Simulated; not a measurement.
# ZnPt3: a single-point run

Wanted: a converged single-point run for ZnPt3, and a check of what comes out. The structure is shown as the input types it.

Method: DFT, PBE, all-electron PAW with datasets made for the crystal, scalar-relativistic.

### 1 The system as given

The structure is cubic, space group Pm-3m (No. 221). The conventional cell has a = 7.357 Å, b = 7.357 Å, c = 7.357 Å, α = 90.00°, β = 90.00°, γ = 90.00°.

As a file:

```xyz
4
Lattice="7.3567 0.0000 0.0000 0.0000 7.3567 0.0000 0.0000 0.0000 7.3567" Properties=species:S:1:pos:R:3 pbc="T T T"
Zn    0.0000    0.0000    0.0000
Pt    0.0000    3.6784    3.6784
Pt    3.6784    0.0000    3.6784
Pt    3.6784    3.6784    0.0000
```

### 2 The run

Input file input.yaml:

```yaml
crystal:
  lattice:
    - [7.35670371, 0.0, 0.0]
    - [0.0, 7.35670371, 0.0]
    - [0.0, 0.0, 7.35670371]
  atoms:
    - { symbol: Zn, position: [0.0, 0.0, 0.0] }
    - { symbol: Pt, position: [0.0, 0.5, 0.5] }
    - { symbol: Pt, position: [0.5, 0.0, 0.5] }
    - { symbol: Pt, position: [0.5, 0.5, 0.0] }
kpoints:
  mp_grid: { grid: [9, 9, 9] }
  band_path:
    path:
      - [0.0, 0.0, 0.0]
      - [0.0, 0.5, 0.0]
      - [0.5, 0.5, 0.0]
      - [0.0, 0.0, 0.0]
      - [0.5, 0.5, 0.5]
      - [0.0, 0.5, 0.0]
      - [0.5, 0.5, 0.5]
      - [0.5, 0.5, 0.0]
    npoints: 8
scf:
  occupations: { method: fermi_dirac, width: 0.03 }
  max_iter: 100
hamiltonian:
  xc: pbe
  pseudopotentials: { kind: all_electron, datasets: crystal }
output:
  forces: true
  stress: true
  eigenvalues: true
  efg: { contact_densities: true }
```

Launch:

```sh
> dft run input.yaml --threads 1 --pin off --max-ram 3072MiB --backend cpu --events-out ev --progress --plain --runs-dir out
```

**Question.** How will this run end, and is anything wrong with its input?

This run ends as converged, with warnings (crystal datasets made, gradients without spin orbit). That alone doesn't make the input a sound one.

The structure is inflated by the factor 1.89 between bohr and ångström. The shortest distance in the input is 5.20 Å, between atoms 1 (Zn) and 2 (Pt).

Remedy: divide the lengths by 1.8897.

Of two timed runs behind this (inputs of 4 atoms), the shorter took 22 s of wall time and the longer 42 s, on one thread (processor not recorded). The program was a development build.
